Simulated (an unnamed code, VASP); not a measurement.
Two plane-wave programs on InGaAs2

INCAR

```
SYSTEM = InGaAs2
PREC     = Accurate       ! precision mode
ENCUT    = 520            ! plane-wave cutoff, eV
EDIFF    = 1E-6           ! SCF threshold, eV
ISMEAR   = -1             ! smearing method
SIGMA    = 0.05           ! smearing width, eV
LREAL    = .False.        ! projectors in reciprocal space
LASPH    = .True.         ! aspherical terms in the spheres
NELM     = 80             ! most SCF steps
ALGO     = Normal         ! electronic algorithm
ISIF     = 2              ! what is computed and relaxed
LWAVE    = .False.        ! write WAVECAR
LCHARG   = .False.        ! write CHGCAR
GGA      = PS             ! functional
NBANDS   = 26             ! bands
```

KPOINTS

```
regular mesh
0
Gamma
  6 6 5
  0 0 0
```

The input POSCAR:

```
InGaAs2
1.0
    4.2250012014      0.0000000000      0.0000000000
    0.0000000000      4.2250012014      0.0000000000
    0.0000000000      0.0000000000      5.9621480000
In As Ga
1 2 1
Direct
    0.0000000000      0.0000000000      0.5000000000
    0.0000000000      0.5000000000      0.2315250000
    0.5000000000      0.0000000000      0.7684750000
    0.5000000000      0.5000000000      0.0000000000
```

input.yaml

```yaml
crystal:
  lattice:
    - [4.2250012014, 0.0, 0.0]
    - [0.0, 4.2250012014, 0.0]
    - [0.0, 0.0, 5.962148]
  atoms:
    - { symbol: In, position: [0.0, 0.0, 0.5] }
    - { symbol: As, position: [0.0, 0.5, 0.231525] }
    - { symbol: As, position: [0.5, 0.0, 0.768475] }
    - { symbol: Ga, position: [0.5, 0.5, 0.0] }
hamiltonian:
  xc: pbesol
  pseudopotentials: { kind: paw }
kpoints:
  mp_grid: { grid: [6, 6, 5] }
scf:
  occupations: { method: fermi_dirac, width: 0.05 }
output:
  forces: true
  stress: true
  eigenvalues: true
```

The cell comes from a database or a generator and needn't be the stable form of this composition.

Alike in both runs: task single point; functional PBEsol; k mesh 6 × 6 × 5; occupations fermi-dirac, width 0.05 eV; no spin polarisation.

|  | VASP | unnamed code |
| --- | --- | --- |
| version | VASP 6.6.1 | unnamed code |
| potentials or method | VASP PAW PBE potentials, release 64 (In_d, As, Ga_d) | unnamed-code PAW |
| plane-wave cutoff (eV) | 520 | 420 |
| valence electrons in the cell | 36 | 56 |

The unnamed code gave:

* gap on the k mesh at the Fermi level (eV): none
* pressure (GPa): -2.6
* largest component of the traceless stress (GPa): 0.17
* rms of the force components (eV/Å): 0.016

Problem. What did VASP give for the same quantities?

Solution. gap on the k mesh at the Fermi level (eV): none; pressure (GPa): -2.5; largest component of the traceless stress (GPa): 0.17; rms of the force components (eV/Å): 0.016.

Atom by atom the forces differ by 0.000 eV/Å (rms over components). A gap of «none» marks a metal or a gap that the smearing closes. The functional is the same, so the differences come from potentials, cutoffs and numerics. The two sets of potentials don't hold the same shells in valence.

Caveats: the PAW data sets were made with another functional, which shifts forces and pressure a little (VASP); the PAW data sets come from PBE, with cores solved anew for the run's functional, which leaves a small shift of forces and pressure (unnamed code).

Time and hardware:

- unnamed code: 11 s of wall time on 1 thread of an Intel Xeon at 2.3 GHz, started by `dft run input.yaml --threads 1 --pin off --max-ram 3584MiB --backend cpu --events-out ev --progress --plain --runs-dir out`.

Each run was timed once on a shared host, so it is rough. A run may also have computed things that aren't shown. The unnamed code was a development build. These times show the scale of the cost.
